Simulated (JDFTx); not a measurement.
# Nd (Im-3m) in JDFTx: reference runs

Aim: a first look at Nd with PBE, on the cell as given and on a disturbed one.

Program: JDFTx 1.7.0 (patched build). These are calculated values, not measurements. Logs are shortened: lines on timing, memory, paths and dates and some standing lists are left out, and cuts for length are marked. The log counts tension as positive stress, the text compression.

## (1) The crystal as given

It takes space group Im-3m (No. 229, cubic). The conventional cell has a = 4.151 Å, b = 4.151 Å, c = 4.151 Å, α = 90.00°, β = 90.00°, γ = 90.00°. Nd (site symmetry m-3m) has 8 Nd at 3.59 Å as nearest neighbours.

This isn't the form of Nd at room conditions, which is double hcp.

## (2) Single point, PBE

Input file Nd.in:

```
lattice \
   -3.9220699341     3.9220699341     3.9220699341 \
    3.9220699341    -3.9220699341     3.9220699341 \
    3.9220699341     3.9220699341    -3.9220699341
coords-type Lattice
ion Nd     0.0000000000     0.0000000000     0.0000000000 1

ion-species pseudo/Nd.upf
elec-cutoff 25
elec-ex-corr gga-PBE
kpoint-folding 9 9 9
elec-smearing Fermi 0.0018374661
elec-n-bands 11
electronic-SCF nIterations 100 energyDiffThreshold 1e-09
electronic-minimize nIterations 30 energyDiffThreshold 1e-7
converge-empty-states yes
forces-output-coords Cartesian

dump-name run.$VAR
dump End Ecomponents EigStats BandEigs Kpoints Forces Stress
```

Potentials or basis: PseudoDojo-SR-PBE-0.4 3+ lanthanide files with smoothed tails.

Launch:

```
$ jdftx -c 1 -i Nd.in -o Nd.out
```

The program printed:

```text
*************** JDFTx 1.7.0 (patched build) ***************

Input parsed successfully to the following command list (including defaults):
[... the input with its defaults ...]

---------- Setting up symmetries ----------

Found 48 point-group symmetries of the bravais lattice
Found 48 space-group symmetries with basis
Applied RMS atom displacement 0 bohrs to make symmetries exact.

---------- Initializing the Grid ----------
R =
[     -3.92207      3.92207      3.92207  ]
[      3.92207     -3.92207      3.92207  ]
[      3.92207      3.92207     -3.92207  ]
unit cell volume = 241.327
G =
[ 1.80715e-18   0.801004   0.801004  ]
[   0.801004 1.80715e-18   0.801004  ]
[   0.801004   0.801004 1.80715e-18  ]
Minimum fftbox size, Smin = [  32  32  32  ]
Chosen fftbox size, S = [  32  32  32  ]

---------- Exchange Correlation functional ----------
Initalized PBE GGA exchange.
Initalized PBE GGA correlation.

---------- Setting up pseudopotentials ----------
Width of ionic core gaussian charges (only for fluid interactions / plotting) set to 0

Reading pseudopotential file 'pseudo/Nd.upf':
  'Nd' pseudopotential, 'PBE' functional
  Generated using ONCVPSP code by D. R. Hamann
  11 valence electrons, 4 orbitals, 7 projectors, 1001 radial grid points, with lMax = 3
    5S    l: 0   occupation:  2.0   eigenvalue: -1.605999
    5P    l: 1   occupation:  6.0   eigenvalue: -0.906753
    5D    l: 2   occupation:  1.0   eigenvalue: -0.107464
    6S    l: 0   occupation:  2.0   eigenvalue: -0.142192
  Core radius for overlap checks: 2.49 bohrs.

Initialized 1 species with 1 total atoms.

Folded 1 k-points by 9x9x9 to 729 k-points.

---------- Setting up k-points, bands, fillings ----------
Reduced to 35 k-points under symmetry.
Computing the number of bands and number of electrons
Calculating initial fillings.
nElectrons:  11.000000   nBands: 11   nStates: 35

----- Setting up reduced wavefunction bases (one per k-point) -----
average nbasis = 1440.860 , ideal nbasis = 1440.821

---------- Setting up ewald sum ----------
Optimum gaussian width for ewald sums = 2.448856 bohr.
Real space sum over 2197 unit cells with max indices [  6  6  6  ]
Reciprocal space sum over 2197 terms with max indices [  6  6  6  ]

---------- Allocating electronic variables ----------
Initializing wave functions:  linear combination of atomic orbitals
Note: number of bands (11) exceeds available atomic orbitals (10)
Nd pseudo-atom occupations:   s ( 2 2 )  p ( 6 )  d ( 1 )
	FillingsUpdate:  mu: +0.394881021  nElectrons: 11.000000
LCAOMinimize: Iter:   0  F: -34.3916262251685367  |grad|_K:  1.025e-04  alpha:  1.000e+00
	FillingsUpdate:  mu: +0.394646162  nElectrons: 11.000000
LCAOMinimize: Iter:   1  F: -34.3916460840149369  |grad|_K:  4.761e-06  alpha:  8.937e-01  linmin: -3.951e-03  cgtest:  7.683e-02
LCAOMinimize: Encountered beta<0, resetting CG.
	FillingsUpdate:  mu: +0.394649342  nElectrons: 11.000000
LCAOMinimize: Iter:   2  F: -34.3916461318616840  |grad|_K:  2.315e-07  alpha:  9.967e-01  linmin: -8.776e-04  cgtest:  8.779e-03
	FillingsUpdate:  mu: +0.394648877  nElectrons: 11.000000
LCAOMinimize: Iter:   3  F: -34.3916461319659277  |grad|_K:  9.728e-09  alpha:  9.126e-01  linmin:  1.093e-02  cgtest: -9.248e-02
LCAOMinimize: Converged (|Delta F|<1.000000e-06 for 2 iters).

-------- Electronic minimization -----------
Will mix electronic density at each iteration.
	FillingsUpdate:  mu: +0.394648877  nElectrons: 11.000000
	FillingsUpdate:  mu: +0.389869963  nElectrons: 11.000000
SCF: Cycle:  0   F: -34.402520524943945   dF: -1.087e-02   |Residual|: 2.419e-02   |deigs|: 6.990e-02
	FillingsUpdate:  mu: +0.387866019  nElectrons: 11.000000
SCF: Cycle:  1   F: -34.403011094407418   dF: -4.906e-04   |Residual|: 1.246e-02   |deigs|: 5.582e-03
	FillingsUpdate:  mu: +0.385813709  nElectrons: 11.000000
SCF: Cycle:  2   F: -34.403187313059526   dF: -1.762e-04   |Residual|: 2.874e-03   |deigs|: 5.198e-03
	FillingsUpdate:  mu: +0.385930726  nElectrons: 11.000000
SCF: Cycle:  3   F: -34.403186657551231   dF: +6.555e-07   |Residual|: 1.075e-03   |deigs|: 5.954e-04
	FillingsUpdate:  mu: +0.385777347  nElectrons: 11.000000
SCF: Cycle:  4   F: -34.403187833818791   dF: -1.176e-06   |Residual|: 1.911e-04   |deigs|: 4.088e-04
	FillingsUpdate:  mu: +0.385752395  nElectrons: 11.000000
SCF: Cycle:  5   F: -34.403187880818855   dF: -4.700e-08   |Residual|: 1.308e-04   |deigs|: 1.044e-04
	FillingsUpdate:  mu: +0.385757847  nElectrons: 11.000000
SCF: Cycle:  6   F: -34.403187889284567   dF: -8.466e-09   |Residual|: 2.573e-05   |deigs|: 3.285e-05
	FillingsUpdate:  mu: +0.385758746  nElectrons: 11.000000
SCF: Cycle:  7   F: -34.403187889767139   dF: -4.826e-10   |Residual|: 1.053e-05   |deigs|: 1.787e-05
	FillingsUpdate:  mu: +0.385759783  nElectrons: 11.000000
SCF: Cycle:  8   F: -34.403187889859836   dF: -9.270e-11   |Residual|: 3.168e-06   |deigs|: 1.652e-05
SCF: Converged (|Delta E|<1.000000e-09 for 2 iters).

Setting wave functions to eigenvectors of Hamiltonian
Converging empty states (this may take a while): |deigs|: 1.181e-04

# Stress tensor in Cartesian coordinates [Eh/a0^3]:
[  1.35231e-05            0            0  ]
[            0  1.35231e-05            0  ]
[            0            0  1.35231e-05  ]

# Ionic positions in lattice coordinates:
ion Nd   0.000000000000000   0.000000000000000   0.000000000000000 1

# Forces in Cartesian coordinates:
force Nd  -0.000000000000000   0.000000000000000  -0.000000000000000 1

# Energy components:
   Eewald =      -28.0685489288446810
       EH =        4.5237889579179864
     Eloc =      -16.0883570289971622
      Enl =        1.9197957924075573
      Exc =       -9.3327815933150546
 Exc_core =        3.8111489461900945
       KE =        8.8327245051947791
-------------------------------------
     Etot =      -34.4022293494464861
       TS =        0.0009585404133492
-------------------------------------
        F =      -34.4031878898598364

IonicMinimize: Iter:   0  F: -34.403187889859836  |grad|_K:  0.000e+00
IonicMinimize: Converged (|grad|_K<1.000000e-04).

#--- Lowdin population analysis ---
# oxidation-state Nd +0.018

Dumping 'run.eigStats' ...
	eMin: -1.012752 at state 0 ( [ +0.000000 +0.000000 +0.000000 ] spin 0 )
	HOMO: +0.385262 at state 13 ( [ +0.111111 +0.111111 +0.222222 ] spin 0 )
	mu  : +0.385759
	LUMO: +0.385801 at state 22 ( [ +0.111111 +0.444444 -0.333333 ] spin 0 )
	eMax: +0.799358 at state 31 ( [ +0.333333 +0.333333 -0.333333 ] spin 0 )
	HOMO-LUMO gap: +0.000539
	Optical gap  : +0.010108 at state 25 ( [ +0.222222 +0.222222 +0.222222 ] spin 0 )
Done!
```

It took 11 s on 1 thread of Arm Neoverse V2, shared host; peak memory 0.06 GiB.

What came out:

| Property | Result |
| --- | --- |
| Free energy | -936.1584 eV |
| Pressure | -0.4 GPa |
| Band gap on the k mesh | none (metal or under the smearing width) |

Caveat: the 4f electrons are frozen in the core as for a trivalent ion, so they carry no moment and show no levels.

## (3) Single point, PBE (cell strained at random at fixed volume)

Nd.in, as its differences from that of step 2:

```diff
@@ -1,7 +1,7 @@
 lattice \
-   -3.9220699341     3.9220699341     3.9220699341 \
-    3.9220699341    -3.9220699341     3.9220699341 \
-    3.9220699341     3.9220699341    -3.9220699341
+   -3.9796328274     3.8595823061     3.9795194438 \
+    3.8847156636    -3.9853624770     3.9852490934 \
+    3.9229769484     3.9035732406    -4.0236256515
 coords-type Lattice
-ion Nd     0.0000000000     0.0000000000     0.0000000000 1
+ion Nd    -0.0088060000     0.0019370000    -0.0165140000 1
```

Potentials or basis: PseudoDojo-SR-PBE-0.4 3+ lanthanide files with smoothed tails.

Launch:

```
$ jdftx -c 1 -i Nd.in -o Nd.out
```

The program printed:

```text
*************** JDFTx 1.7.0 (patched build) ***************

Input parsed successfully to the following command list (including defaults):
[... the input with its defaults ...]

---------- Setting up symmetries ----------

Non-trivial transmission matrix:
[   1   0  -1  ]
[   1   1   0  ]
[   1   0   0  ]
with reduced lattice vectors:
[      3.859469      3.859582      3.979633  ]
[      3.884602     -3.985362     -3.884716  ]
[      3.802925      3.903573     -3.922977  ]

Found 2 point-group symmetries of the bravais lattice
Found 2 space-group symmetries with basis
Applied RMS atom displacement 0 bohrs to make symmetries exact.

---------- Initializing the Grid ----------
R =
[     -3.97963      3.85958      3.97952  ]
[      3.88472     -3.98536      3.98525  ]
[      3.92298      3.90357     -4.02363  ]
unit cell volume = 241.327
G =
[  0.0124685   0.808778   0.813396  ]
[   0.814007  0.0104402   0.815424  ]
[   0.801876   0.798675  0.0225706  ]
Minimum fftbox size, Smin = [  32  32  32  ]
Chosen fftbox size, S = [  32  32  32  ]

---------- Exchange Correlation functional ----------
Initalized PBE GGA exchange.
Initalized PBE GGA correlation.

---------- Setting up pseudopotentials ----------
Width of ionic core gaussian charges (only for fluid interactions / plotting) set to 0

Reading pseudopotential file 'pseudo/Nd.upf':
  'Nd' pseudopotential, 'PBE' functional
  Generated using ONCVPSP code by D. R. Hamann
  11 valence electrons, 4 orbitals, 7 projectors, 1001 radial grid points, with lMax = 3
    5S    l: 0   occupation:  2.0   eigenvalue: -1.605999
    5P    l: 1   occupation:  6.0   eigenvalue: -0.906753
    5D    l: 2   occupation:  1.0   eigenvalue: -0.107464
    6S    l: 0   occupation:  2.0   eigenvalue: -0.142192
  Core radius for overlap checks: 2.49 bohrs.

Initialized 1 species with 1 total atoms.

Folded 1 k-points by 9x9x9 to 729 k-points.

---------- Setting up k-points, bands, fillings ----------
Reduced to 365 k-points under symmetry.
Computing the number of bands and number of electrons
Calculating initial fillings.
nElectrons:  11.000000   nBands: 11   nStates: 365

----- Setting up reduced wavefunction bases (one per k-point) -----
average nbasis = 1440.926 , ideal nbasis = 1440.821

---------- Setting up ewald sum ----------
Optimum gaussian width for ewald sums = 2.444886 bohr.
Real space sum over 2197 unit cells with max indices [  6  6  6  ]
Reciprocal space sum over 2197 terms with max indices [  6  6  6  ]

---------- Allocating electronic variables ----------
Initializing wave functions:  linear combination of atomic orbitals
Note: number of bands (11) exceeds available atomic orbitals (10)
Nd pseudo-atom occupations:   s ( 2 2 )  p ( 6 )  d ( 1 )
	FillingsUpdate:  mu: +0.395103358  nElectrons: 11.000000
LCAOMinimize: Iter:   0  F: -34.3914824474227103  |grad|_K:  3.327e-05  alpha:  1.000e+00
	FillingsUpdate:  mu: +0.394852056  nElectrons: 11.000000
LCAOMinimize: Iter:   1  F: -34.3915040925129247  |grad|_K:  2.301e-06  alpha:  8.866e-01  linmin: -2.954e-03  cgtest:  4.803e-02
	FillingsUpdate:  mu: +0.394855246  nElectrons: 11.000000
LCAOMinimize: Iter:   2  F: -34.3915041881200167  |grad|_K:  4.235e-07  alpha:  8.169e-01  linmin:  2.164e-04  cgtest: -5.466e-03
	FillingsUpdate:  mu: +0.394855207  nElectrons: 11.000000
LCAOMinimize: Iter:   3  F: -34.3915041914888775  |grad|_K:  1.479e-08  alpha:  8.519e-01  linmin:  1.177e-04  cgtest:  5.710e-05
LCAOMinimize: Converged (|Delta F|<1.000000e-06 for 2 iters).

-------- Electronic minimization -----------
Will mix electronic density at each iteration.
	FillingsUpdate:  mu: +0.394855207  nElectrons: 11.000000
	FillingsUpdate:  mu: +0.389966850  nElectrons: 11.000000
SCF: Cycle:  0   F: -34.402473264221072   dF: -1.097e-02   |Residual|: 2.439e-02   |deigs|: 7.104e-02
	FillingsUpdate:  mu: +0.387919317  nElectrons: 11.000000
SCF: Cycle:  1   F: -34.402970052141903   dF: -4.968e-04   |Residual|: 1.258e-02   |deigs|: 5.724e-03
	FillingsUpdate:  mu: +0.385823177  nElectrons: 11.000000
SCF: Cycle:  2   F: -34.403149729818743   dF: -1.797e-04   |Residual|: 2.892e-03   |deigs|: 5.265e-03
	FillingsUpdate:  mu: +0.385945588  nElectrons: 11.000000
SCF: Cycle:  3   F: -34.403149381003864   dF: +3.488e-07   |Residual|: 1.066e-03   |deigs|: 6.047e-04
	FillingsUpdate:  mu: +0.385782270  nElectrons: 11.000000
SCF: Cycle:  4   F: -34.403150594876685   dF: -1.214e-06   |Residual|: 1.471e-04   |deigs|: 4.216e-04
	FillingsUpdate:  mu: +0.385766490  nElectrons: 11.000000
SCF: Cycle:  5   F: -34.403150630758290   dF: -3.588e-08   |Residual|: 8.382e-05   |deigs|: 6.924e-05
	FillingsUpdate:  mu: +0.385770392  nElectrons: 11.000000
SCF: Cycle:  6   F: -34.403150634729954   dF: -3.972e-09   |Residual|: 3.121e-06   |deigs|: 3.135e-05
	FillingsUpdate:  mu: +0.385770704  nElectrons: 11.000000
SCF: Cycle:  7   F: -34.403150635030414   dF: -3.005e-10   |Residual|: 1.735e-06   |deigs|: 2.202e-05
	FillingsUpdate:  mu: +0.385770573  nElectrons: 11.000000
SCF: Cycle:  8   F: -34.403150635062929   dF: -3.251e-11   |Residual|: 5.960e-07   |deigs|: 1.968e-05
SCF: Converged (|Delta E|<1.000000e-09 for 2 iters).

Setting wave functions to eigenvectors of Hamiltonian
Converging empty states (this may take a while): |deigs|: 5.707e-04

# Stress tensor in Cartesian coordinates [Eh/a0^3]:
[  1.61729e-05  1.71249e-06 -7.50369e-06  ]
[  1.71249e-06  8.62171e-06 -6.39533e-06  ]
[ -7.50369e-06 -6.39533e-06   1.9764e-05  ]

# Ionic positions in lattice coordinates:
ion Nd  -0.008806000000000   0.001937000000000  -0.016514000000000 1

# Forces in Cartesian coordinates:
force Nd   0.000000000000000   0.000000000000000   0.000000000000000 1

# Energy components:
   Eewald =      -28.0639885971022593
       EH =        4.5270043088300760
     Eloc =      -16.0960519441133982
      Enl =        1.9197662929417634
      Exc =       -9.3328501294950303
 Exc_core =        3.8111492104952243
       KE =        8.8326907211856813
-------------------------------------
     Etot =      -34.4022801372579323
       TS =        0.0008704978049959
-------------------------------------
        F =      -34.4031506350629286

IonicMinimize: Iter:   0  F: -34.403150635062929  |grad|_K:  0.000e+00
IonicMinimize: Converged (|grad|_K<1.000000e-04).

#--- Lowdin population analysis ---
# oxidation-state Nd +0.018

Dumping 'run.eigStats' ...
	eMin: -1.012923 at state 0 ( [ +0.000000 +0.000000 +0.000000 ] spin 0 )
	HOMO: +0.385721 at state 135 ( [ +0.222222 +0.111111 +0.444444 ] spin 0 )
	mu  : +0.385771
	LUMO: +0.385797 at state 35 ( [ +0.000000 +0.444444 +0.333333 ] spin 0 )
	eMax: +0.804351 at state 56 ( [ +0.111111 +0.111111 -0.333333 ] spin 0 )
	HOMO-LUMO gap: +0.000076
	Optical gap  : +0.002766 at state 143 ( [ +0.222222 +0.222222 +0.333333 ] spin 0 )
Done!
```

Wall time 1.9 min (1 thread of Arm Neoverse V2, shared host); peak memory 0.33 GiB.

Results:

```yaml
Free_energy: -936.1574 eV
Pressure: -0.4 GPa
Band_gap_on_the_k_mesh: none (metal or under the smearing width)
```

Caveat: the 4f electrons are frozen in the core as for a trivalent ion, so they carry no moment and show no levels. Spin-orbit coupling is left out, which matters for the levels of Nd.
